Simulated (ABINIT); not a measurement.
# CuO (Tenorite) (C2/c) in ABINIT: notebook

One crystal, CuO (Tenorite), is run at these levels: LDA, PBE; tasks: optical spectrum.

Everything below comes from runs of ABINIT 10.8.3 (patched build). Logs are shortened: lines on timing, memory, paths and dates and some standing lists are left out, and cuts for length are marked. The log counts tension as positive stress, the text compression.

## (1) The structure

The structure is monoclinic, space group C2/c (No. 15). The conventional cell has a = 4.684 Å, b = 3.423 Å, c = 5.129 Å, α = 90.00°, β = 99.54°, γ = 90.00°. Cu (site symmetry -1) is surrounded by 4 O at 1.95 to 1.96 Å. O (site symmetry 2) has 4 Cu at 1.95 to 1.96 Å as nearest neighbours.

## (2) Optical spectrum, LDA

run.abi reads:

```
# Datasets
ndtset 3

# Pseudopotentials
pp_dirpath "./"
pseudos "Cu.upf, O.upf"

# Structure
acell 3*1.0
rprim
     4.4254551250    -3.2338883171     0.0000000000
     4.4254551250     3.2338883171     0.0000000000
    -1.6063190351     0.0000000000     9.5579879301
ntypat 2
znucl 29 8
natom 4
typat 1 1 2 2
chkprim 0
chksymtnons 0
tolsym 1.0e-6
xred
            1/2            0.0            1/2
            0.0            1/2            0.0
   0.4184000000   0.5816000000            3/4
   0.5816000000   0.4184000000            1/4

# Plane-wave basis
ecut 46.0

# k points
ngkpt 12 12 6
nshiftk 1
shiftk 0.0 0.0 0.0
istwfk *1

# Exchange and correlation
ixc 7

# Bands and occupations
occopt 3
tsmear 0.05 eV

# SCF cycle
nstep 80

# Output
iomode 3
prteig 0
prtebands 0

# Dataset 1: ground state
nband1 30
tolvrs1 1.0e-12
prtden1 1
prtwf1 0
kptopt1 1

# Dataset 2: empty bands at fixed density
iscf2 -3
getden2 1
nband2 35
nbdbuf2 4
tolwfr2 1.0e-12
nstep2 120
prtden2 0
kptopt2 1

# Dataset 3: wave functions and velocity matrix elements in the full zone
optdriver3 8
wfk_task3 "wfk_optics_fullbz"
getwfk3 2
nband3 31
kptopt3 1
prtevk3 1
inclvkb3 2
```

optic.abi reads:

```
&FILES
 ddkfile_1 = 'runo_DS3_1_EVK.nc',
 ddkfile_2 = 'runo_DS3_2_EVK.nc',
 ddkfile_3 = 'runo_DS3_3_EVK.nc',
 wfkfile = 'runo_DS3_WFK.nc'
/
&PARAMETERS
 broadening = 0.003675,
 domega = 0.002,
 maxomega = 0.8,
 scissor = 0.000000,
 tolerance = 0.002
/
&COMPUTATIONS
 num_lin_comp = 3,
 lin_comp = 11,22,33,
 num_nonlin_comp = 0
/
```

Potentials or basis: PseudoDojo NC SR LDA v0.4.1 standard.

Command:

```console
mpirun --bind-to none -np 4 abinit run.abi > log 2>&1
optic optic.abi > optic.log 2>&1
```

run.abo:

```text
.Version 10.8.3 of ABINIT
 DATASET    1 : space group C2/c (# 15); Bravais mC (1-face-center monocl.)
================================================================================
 Values of the parameters that define the memory need for DATASET  1.
     intxc =       0    ionmov =       0      iscf =       7    lmnmax =       6
     lnmax =       6     mgfft =      60  mpssoang =       3    mqgrid =    3001
     natom =       4  nloc_mem =       1    nspden =       1   nspinor =       1
    nsppol =       1      nsym =       4    n1xccc =    2501    ntypat =       2
    occopt =       3   xclevel =       1
       mpw =        4107          nfft =       77760          nkpt =         242
================================================================================
================================================================================
[... 13 lines left out ...]
 DATASET    3 : space group C2/c (# 15); Bravais mC (1-face-center monocl.)
================================================================================
 Values of the parameters that define the memory need for DATASET  3.
     intxc =       0    ionmov =       0      iscf =       7    lmnmax =       6
     lnmax =       6     mgfft =      60  mpssoang =       3    mqgrid =    3001
     natom =       4  nloc_mem =       1    nspden =       1   nspinor =       1
    nsppol =       1      nsym =       4    n1xccc =    2501    ntypat =       2
    occopt =       3   xclevel =       1
       mpw =        4107          nfft =       77760          nkpt =         242
================================================================================
================================================================================

--------------------------------------------------------------------------------
------------- Echo of variables that govern the present computation ------------
--------------------------------------------------------------------------------
 -outvars: echo values of preprocessed input variables --------
            acell      1.0000000000E+00  1.0000000000E+00  1.0000000000E+00 Bohr
              amu      6.35460000E+01  1.59994000E+01
          chkprim           0
      chksymtnons           0
             ecut      4.60000000E+01 Hartree
           getden1          0
           getden2          1
           getden3          0
           getwfk1          0
           getwfk2          0
           getwfk3          2
             iscf1          7
             iscf2         -3
             iscf3          7
                       outvar_i_n : Printing only first  50 k-points.
              ixc           7
           jdtset        1    2    3
                       outvar_i_n : Printing only first  50 k-points.
         kptrlatt       12    0    0      0   12    0      0    0    6
          kptrlen      5.81521641E+01
            natom           4
            nband1         30
            nband2         35
            nband3         31
           nbdbuf1          0
           nbdbuf2          4
           nbdbuf3          0
           ndtset           3
            ngfft          36      36      60
             nkpt         242
            nstep1         80
            nstep2        120
            nstep3         80
             nsym           4
           ntypat           2
                       prtocc : prtvol=0, do not print more k-points.
                       prtocc : prtvol=0, do not print more k-points.
                       prtocc : prtvol=0, do not print more k-points.
           occopt           3
        optdriver1          0
        optdriver2          0
        optdriver3          8
           prtden1          1
           prtden2          0
           prtden3          1
        prtebands           0
           prteig           0
           prtevk1          0
           prtevk2          0
           prtevk3          1
            prtwf1          0
            prtwf2          1
            prtwf3          1
            rprim      4.4254551250E+00 -3.2338883171E+00  0.0000000000E+00
                       4.4254551250E+00  3.2338883171E+00  0.0000000000E+00
                      -1.6063190351E+00  0.0000000000E+00  9.5579879301E+00
          spgroup          15
           tolsym      1.00000000E-06
           tolvrs1     1.00000000E-12
           tolvrs2     0.00000000E+00
           tolvrs3     0.00000000E+00
           tolwfr1     0.00000000E+00
           tolwfr2     1.00000000E-12
           tolwfr3     0.00000000E+00
           tsmear      1.83746611E-03 Hartree
            typat      1  1  2  2
         wfk_task1          0
         wfk_task2          0
         wfk_task3          7
                       outvars : Printing only first  50 k-points.
           xangst      7.4591128610E-01 -8.5564999943E-01  2.5289346956E+00
                       1.1709249992E+00  8.5564999943E-01  0.0000000000E+00
                       1.7043294288E+00  2.7928415981E-01  3.7934020434E+00
[... 247 lines left out ...]
  1.50E-13  1.83E-13  2.44E-13  3.51E-13  8.28E-13  5.43E-13  6.45E-13  7.07E-13
  7.54E-13  2.65E-13  4.01E-13  4.82E-13  8.61E-13  7.10E-13  7.04E-13  6.91E-13
  4.31E-09  1.67E-09  1.92E-05
 -3.8637E+00 -3.8637E+00 -2.3209E+00 -2.3208E+00 -2.3194E+00 -2.3190E+00
 -2.3042E+00 -2.3042E+00 -4.8144E-01 -4.2976E-01 -6.2893E-02  3.4064E-02
  4.9536E-02  1.2044E-01  1.2589E-01  1.2648E-01  1.3013E-01  1.3423E-01
  1.4152E-01  1.4779E-01  1.5613E-01  1.6282E-01  1.6517E-01  1.8348E-01
  2.4982E-01  2.7606E-01  3.0386E-01  4.5889E-01  5.3551E-01  7.2436E-01
  8.1309E-01  8.3677E-01  8.5199E-01  8.5806E-01  8.9714E-01
 prteigrs : prtvol=0 or 1, do not print more k-points.

--- !ResultsGS
iteration_state: {dtset: 2, }
comment   : Summary of ground state results
lattice_vectors:
- [  4.4254551,  -3.2338883,   0.0000000, ]
- [  4.4254551,   3.2338883,   0.0000000, ]
- [ -1.6063190,   0.0000000,   9.5579879, ]
lattice_lengths: [   5.48112,    5.48112,    9.69203, ]
lattice_angles: [ 97.690,  97.690,  72.315, ] # degrees, (23, 13, 12)
lattice_volume:   2.7357691E+02
convergence: {deltae:  0.000E+00, res2:  0.000E+00, residm:  9.997E-13, diffor:  0.000E+00, }
etotal    :  -4.11861288E+02
entropy   :   0.00000000E+00
fermie    :   2.41978020E-01
cartesian_stress_tensor: null
pressure_GPa: null
xred      :
- [  5.0000E-01,  -1.0729E-17,   5.0000E-01, Cu]
- [ -7.0879E-18,   5.0000E-01,   0.0000E+00, Cu]
- [  4.1840E-01,   5.8160E-01,   7.5000E-01,  O]
- [  5.8160E-01,   4.1840E-01,   2.5000E-01,  O]
cartesian_forces: null
force_length_stats: {min: null, max: null, mean: null, }
...

 Integrated electronic density in atomic spheres:
 ------------------------------------------------
 Atom  Sphere_radius  Integrated_density
    1        2.00000         17.30537824
    2        2.00000         17.30537824
    3        2.00000          6.17097005
    4        2.00000          6.17097005
================================================================================

 ----iterations are completed or convergence reached----

 Mean square residual over all n,k,spin=   45.281E-14; max=  99.973E-14
 reduced coordinates (array xred) for    4 atoms
       0.500000000000     -0.000000000000      0.500000000000
      -0.000000000000      0.500000000000      0.000000000000
       0.418400000000      0.581600000000      0.750000000000
       0.581600000000      0.418400000000      0.250000000000

 cartesian coordinates (angstrom) at end:
    1      0.74591128609860    -0.85564999942690     2.52893469563177
    2      1.17092499921757     0.85564999942690     0.00000000000000
    3      1.70432942875669     0.27928415981294     3.79340204344765
    4      2.12934314187566    -0.27928415981294     1.26446734781588
 length scales=  1.000000000000  1.000000000000  1.000000000000 bohr
              =  0.529177210544  0.529177210544  0.529177210544 angstroms
 Eigenvalues (hartree) for nkpt= 242  k points:
 kpt#   1, nband= 35, wtk=  0.00116, kpt=  0.0000  0.0000  0.0000 (reduced coord)
  -3.86369   -3.86366   -2.32086   -2.32085   -2.31935   -2.31903   -2.30418   -2.30417
  -0.48144   -0.42976   -0.06289    0.03406    0.04954    0.12044    0.12589    0.12648
   0.13013    0.13423    0.14152    0.14779    0.15613    0.16282    0.16517    0.18348
   0.24982    0.27606    0.30386    0.45889    0.53551    0.72436    0.81309    0.83677
   0.85199    0.85806    0.89714
      occupation numbers for kpt#   1
   2.00000    2.00000    2.00000    2.00000    2.00000    2.00000    2.00000    2.00000
   2.00000    2.00000    2.00000    2.00000    2.00000    2.00000    2.00000    2.00000
   2.00000    2.00000    2.00000    2.00000    2.00000    2.00000    2.00000    2.00000
   0.02763    0.00000    0.00000    0.00000    0.00000    0.00000    0.00000    0.00000
   0.00000    0.00000    0.00000
 prteigrs : prtvol=0 or 1, do not print more k-points.

--- !EnergyTerms
iteration_state     : {dtset: 2, }
comment             : Components of total free energy in Hartree
kinetic             :  1.95799989630379E+02
hartree             :  1.34933686272966E+02
xc                  : -5.41870717656726E+01
Ewald energy        : -2.48584466499543E+02
psp_core            :  1.02471018794341E+01
local_psp           : -3.77554485733639E+02
non_local_psp       : -7.25153313250281E+01
internal            : -4.11860577541104E+02
'-kT*entropy'       : -7.11388822097791E-04
total_energy        : -4.11861288929926E+02
...

--- !EnergyTermsDC
iteration_state     : {dtset: 2, }
comment             : '"Double-counting" decomposition of free energy'
band_energy         : -4.14452836880447E+01
Ewald energy        : -2.48584466499543E+02
psp_core            :  1.02471018794341E+01
xc_dc               : -1.32077928081480E+02
internal            : -4.11860576389634E+02
'-kT*entropy'       : -7.11388822097791E-04
total_energy_dc     : -4.11861287778456E+02
...

================================================================================
== DATASET  3 ==================================================================

--- !DatasetInfo
iteration_state: {dtset: 3, }
dimensions: {natom: 4, nkpt: 242, mband: 31, nsppol: 1, nspinor: 1, nspden: 1, mpw: 4107, }
cutoff_energies: {ecut:  46.0, pawecutdg:  -1.0, }
electrons: {nelect:   5.00000000E+01, charge:   0.00000000E+00, occopt:   3.00000000E+00, tsmear:   1.83746611E-03, }
meta: {optdriver: 8, wfk_task: 7, }
...

 mkfilename : getwfk/=0, take file _WFK from output of DATASET   2.

 Exchange-correlation functional for the present dataset will be:
  LDA: Perdew-Wang 92 LSD fit to Ceperley-Alder data - ixc=7
  J.P.Perdew and Y.Wang, PRB 45, 13244 (1992)

--------------------------------------------------------------------------------

 Computation of velocity matrix elements (DDK)

 Parameters extracted from the Abinit header:
    ecut:     46.0
    nkpt:    864
    mband:   35
    nsppol:  1
    nspinor: 1
    useylm:  0
    inclvkb: 2
    bmin: 1, bmax: 35
    Computing diagonal and off-diagonal matrix elements
    Between band index bmin: 1, bmax: 35

== END DATASET(S) ==============================================================
================================================================================

 -outvars: echo values of variables after computation  --------
            acell      1.0000000000E+00  1.0000000000E+00  1.0000000000E+00 Bohr
           etotal1    -4.1186128778E+02
           etotal2    -4.1186128778E+02
           etotal3     0.0000000000E+00
            fcart1    -0.0000000000E+00 -0.0000000000E+00 -0.0000000000E+00
                      -0.0000000000E+00 -0.0000000000E+00 -0.0000000000E+00
                       7.0481238667E-20 -9.4083004484E-03 -5.1022070434E-20
                      -7.0481238667E-20  9.4083004484E-03  5.1022070434E-20
            fcart3     0.0000000000E+00  0.0000000000E+00  0.0000000000E+00
                       0.0000000000E+00  0.0000000000E+00  0.0000000000E+00
                       0.0000000000E+00  0.0000000000E+00  0.0000000000E+00
                       0.0000000000E+00  0.0000000000E+00  0.0000000000E+00
            rprim      4.4254551250E+00 -3.2338883171E+00  0.0000000000E+00
                       4.4254551250E+00  3.2338883171E+00  0.0000000000E+00
                      -1.6063190351E+00  0.0000000000E+00  9.5579879301E+00
           strten1     3.6872716457E-04  1.9176784930E-04  4.2766458626E-04
                       0.0000000000E+00 -1.2996747364E-05  0.0000000000E+00
           strten3     0.0000000000E+00  0.0000000000E+00  0.0000000000E+00
                       0.0000000000E+00  0.0000000000E+00  0.0000000000E+00
           xangst      7.4591128610E-01 -8.5564999943E-01  2.5289346956E+00
                       1.1709249992E+00  8.5564999943E-01  0.0000000000E+00
                       1.7043294288E+00  2.7928415981E-01  3.7934020434E+00
                       2.1293431419E+00 -2.7928415981E-01  1.2644673478E+00
             xred      5.0000000000E-01 -1.0728731168E-17  5.0000000000E-01
                      -7.0879119052E-18  5.0000000000E-01  0.0000000000E+00
                       4.1840000000E-01  5.8160000000E-01  7.5000000000E-01
                       5.8160000000E-01  4.1840000000E-01  2.5000000000E-01
 Calculation completed.
```

Run time: 9.4 min. Hardware: 4 MPI ranks of Arm Neoverse V1, shared host; peak memory 3 GiB.

Results:

| Quantity | Value |
| --- | --- |
| Free energy | -11207.3166 eV |
| Pressure | -9.7 GPa |
| Largest force | 0.484 eV/Å |
| Band gap on the k mesh | none (metal or under the smearing width) |

Forces in eV/Å, atoms in the order of the input:
```
Cu   0.000  0.000  0.000
Cu   0.000  0.000  0.000
O    0.000 -0.484  0.000
O    0.000  0.484  0.000
```

Dielectric function (mean over the directions given):
```csv
energy (eV),real part,imaginary part
0.33,19.71,40.82
0.76,1.52,14.16
1.31,6.02,5.84
1.74,5.57,9.71
2.29,0.45,7.04
2.83,0.55,4.37
3.27,0.94,2.27
3.81,3.37,1.34
4.25,4.58,3.29
4.79,3.98,4.50
5.33,3.20,4.30
5.77,2.83,4.43
6.31,1.78,5.38
6.75,0.09,4.25
7.29,0.39,3.13
7.84,0.39,2.64
8.27,0.50,2.16
8.82,0.93,1.62
9.36,1.51,1.76
9.80,1.81,2.10
10.34,1.88,2.56
10.78,1.32,3.03
11.32,0.94,2.91
11.86,0.40,2.68
12.30,0.27,2.17
12.84,0.47,2.22
13.28,0.48,1.96
13.82,0.57,2.09
14.37,0.38,2.09
14.80,0.21,2.06
15.35,0.08,1.99
15.89,-0.02,1.76
16.33,-0.07,1.65
16.87,-0.03,1.58
17.31,-0.10,1.41
17.85,-0.07,1.35
18.39,-0.12,1.41
18.83,-0.27,1.32
19.38,-0.35,1.22
19.92,-0.43,0.91
```

Caveat: the intraband (Drude) term is left out; spectra need much finer meshes, so this one isn't converged; independent-particle spectra lack excitons; the run has no spin polarisation; semilocal functionals often make such compounds metallic where correlation or magnetic order opens a gap, which also shifts bond lengths. With open d or f shells a metallic result of LDA can be an artefact of self-interaction; +U or a hybrid may open a gap.

(Part 1 of 2 ends here.)
